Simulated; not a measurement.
The system is TaF3.

```
CELL_PARAMETERS angstrom
3.90120 0.00000 0.00000
0.00000 3.90120 0.00000
0.00000 0.00000 3.90120
ATOMIC_POSITIONS crystal
Ta 0.00000 0.00000 0.00000
F 0.00000 0.00000 0.50000
F 0.00000 0.50000 0.00000
F 0.50000 0.00000 0.00000
```

A run of the program on this cell left the log below. Logs are shortened: lines on timing, memory, paths and dates and some standing lists are left out, and cuts for length are marked.

```text
Warning: RAYON_NUM_THREADS=2 ignored (pool sized by the plan → 2); use --threads N
scf.n_extra_bands = 10 over 34 filled bands (N_el = 34.0): the run solves 44 bands
Engine: dft, x86_64-unknown-linux-gnu
Pseudopotentials: kind: paw_fr
Pseudopotential: Ta, paw_fr, valence charge 13, recommended cutoff 500 eV (meta_gga), Ta.paw#standard-fr
Pseudopotential: F, paw_fr, valence charge 7, recommended cutoff 500 eV (meta_gga), F.paw#standard-fr
Functional definition: r2SCAN
  parameter k0 = 0.174
  parameter k1 = 0.065
  parameter a1 = 4.9479
  exchange = r2scan_x(k0 = k0, k1 = k1, a1 = a1)
  correlation = r2scan_c
non-collinear run that drives no moment, with spin-orbit: no starting moment large enough to seed its density (crystal.atoms[].spin), no starting occupations that ask for one, no magnetisation constraint and no magnetic field, so the semilocal B_xc is pinned to zero
Crystal: 4 atoms, lattice volume = 59.374 Å³
Basis set: ecut = 500 eV, 1503 PW (Γ), exchange–correlation on 120×120×120 points (64 copies of the dense FFT grid, shifted against one another)
Bands: 44, of which v1, the nominal top of the filled ones, is band 34 counted from 1 (33 counted from 0)
Symmetry: 48 space group operations + 48 with time reversal
Magnetic group: BNS 221.93 (UNI 1595), of the structure as read, at distance tolerance 3.9e-5 Å
k-points: 10 of 125
Projection manifold: j_resolved (fully-relativistic pseudo-atomic orbitals)
Non-local potential: Ta, projectors of the file, l = 0: 3, l = 1: 4, l = 2: 4, l = 3: 2
Non-local potential: F, projectors of the file, l = 0: 2, l = 1: 4, l = 2: 2
[... 35 lines left out ...]
Fermi energy:    10.240576 eV
--- Per-component energies (eV) ---
  E_band       = -405.832396
  E_kinetic    = 1004.334837
  E_local      = -3360.583001  (includes V_loc(G=0)·N_el)
  E_nonlocal   = 232.620027
  E_hartree    = 1291.348093
  E_xc         = -442.091915
  E_vxc        = -569.640762  (∫ρ·V_xc dr)
  E_paw        = -9007.962643  (= ΣΔE_a)
  E_vpaw       = -331.344575  (= ΣTr[D̂ρ^β])
  E_aug_tail   = 0.003384  (compensation charges beyond the density's cutoff)
  E_vtau       = 36.087156  (kinetic-family band-sum trace: ∫τ·v_τ [+ j·A + Jᵃ·Aᵃ] dr)
  E_ewald      = -2067.423180
  E_core_change = -0.877415  (= ΣΔE_core)
  E_smearing   = -0.018460  (= −TS)
  E_closure    = -0.000000  (closes the sum)
  Σ components = -12350.650274   (vs F -12350.650274, Δ=0.00e0)
--- Forces (eV/Å), atoms counted from 1 ---
  atom   1  Ta     0.00000000     0.00000000    -0.00000000
  atom   2  F      0.00000000     0.00000000    -0.00000000
  atom   3  F      0.00000000    -0.00000000     0.00000000
  atom   4  F      0.00000000     0.00000000     0.00000000
  max |Σ_I F_I| component: 1.51e-29 eV/Å
--- Stress (GPa, compression-positive) ---
       22.563614       0.000000       0.000000
        0.000000      22.563614       0.000000
        0.000000       0.000000      22.563614
  P = ⅓ Tr σ = 22.5636 GPa (225.636 kbar)
--- Band table (eV; the first three rows and the last of 10) ---
  k-point 0: bands = ["-61.6519", "-61.6519", "-34.0818", "-34.0818", "-25.6794", "-25.6794", "-25.6794", "-25.6794", "-20.5766", "-20.5766", "-20.3032", "-20.3032", "-20.3032", "-20.3032", "-1.0049", "-1.0049", "-0.3340", "-0.3340", "-0.3340", "-0.3340", "0.3179", "0.3179", "0.3412", "0.3412", "0.3412", "0.3412", "0.3704", "0.3704", "0.5054", "0.5054", "0.5054", "0.5054", "8.9138", "8.9138", "8.9138", "8.9138", "9.3443", "9.3443", "9.7304", "9.7304", "13.2442", "13.2442", "13.2442", "13.2442"]
  k-point 1: bands = ["-61.6513", "-61.6513", "-34.0970", "-34.0970", "-25.8764", "-25.8764", "-25.6764", "-25.6764", "-20.5011", "-20.5011", "-20.3010", "-20.3010", "-19.8852", "-19.8852", "-1.3997", "-1.3997", "-0.6175", "-0.6175", "-0.3411", "-0.3411", "-0.0292", "-0.0292", "0.1150", "0.1150", "0.1772", "0.1772", "0.3066", "0.3066", "0.3626", "0.3626", "0.4812", "0.4812", "9.0287", "9.0287", "9.4577", "9.4577", "9.8025", "9.8025", "10.3091", "10.3091", "13.2937", "13.2937", "14.1078", "14.1078"]
  k-point 2: bands = ["-61.6504", "-61.6504", "-34.1216", "-34.1216", "-26.1469", "-26.1469", "-25.6715", "-25.6715", "-20.4797", "-20.4797", "-20.2977", "-20.2977", "-19.1133", "-19.1133", "-2.7332", "-2.7332", "-0.6377", "-0.6377", "-0.3833", "-0.3833", "-0.3454", "-0.3454", "-0.2263", "-0.2263", "-0.0855", "-0.0855", "0.2307", "0.2307", "0.3639", "0.3639", "0.4778", "0.4778", "9.1075", "9.1075", "10.3514", "10.3514", "10.6640", "10.6640", "11.7222", "11.7222", "13.3702", "13.3702", "13.5743", "13.5743"]
  k-point 9: bands = ["-61.6472", "-61.6472", "-34.1976", "-34.1976", "-26.3455", "-26.3455", "-26.3441", "-26.3441", "-19.7157", "-19.7157", "-18.8270", "-18.8270", "-18.8088", "-18.8088", "-2.7628", "-2.7628", "-2.7088", "-2.7088", "-2.6219", "-2.6219", "-1.6152", "-1.6152", "-1.5858", "-1.5858", "-1.5445", "-1.5445", "0.8957", "0.8957", "0.9271", "0.9271", "0.9506", "0.9506", "11.5913", "11.5913", "11.6474", "11.6474", "12.0725", "12.0725", "13.8218", "13.8218", "16.3479", "16.3479", "17.1238", "17.1238"]
```

What input gives this log?

Band structure with r2SCAN, spin-orbit coupling, no magnetisation. The files as run (others can give the same):

input.yaml
```yaml
crystal:
  lattice:
    - [3.9012, 0.0, 0.0]
    - [0.0, 3.9012, 0.0]
    - [0.0, 0.0, 3.9012]
  atoms:
    - { symbol: Ta, position: [0.0, 0.0, 0.0] }
    - { symbol: F, position: [0.0, 0.0, 0.5] }
    - { symbol: F, position: [0.0, 0.5, 0.0] }
    - { symbol: F, position: [0.5, 0.0, 0.0] }
hamiltonian:
  xc: r2scan
  pseudopotentials: { kind: paw_fr }
magnetization:
  noncollinear: true
  spin_orbit: true
kpoints:
  mp_grid: { grid: [5, 5, 5] }
  band_path:
    path:
      - [[0.0, 0.0, 0.0], [0.0, 0.5, 0.0], [0.5, 0.5, 0.0], [0.0, 0.0, 0.0], [0.5, 0.5, 0.5], [0.0, 0.5, 0.0]]
      - [[0.5, 0.5, 0.0], [0.5, 0.5, 0.5]]
    npoints: 14
scf:
  occupations: { method: fermi_dirac, width: 0.05 }
  n_extra_bands: 10
output:
  forces: true
  stress: true
  eigenvalues: true
  fatbands: true
```

Potentials or basis: built-in PAW.
Launch:
```bash
$ dft run input.yaml --threads 2 --pin off --max-ram 5632MiB --backend cpu --events-out ev --progress --plain --runs-dir out
```

Caveat: so large a pressure means that the cell lies far from this level's equilibrium, or that cutoff or potentials fall short; the PAW data sets come from PBE, with cores solved anew for the run's functional, which leaves a small shift of forces and pressure.
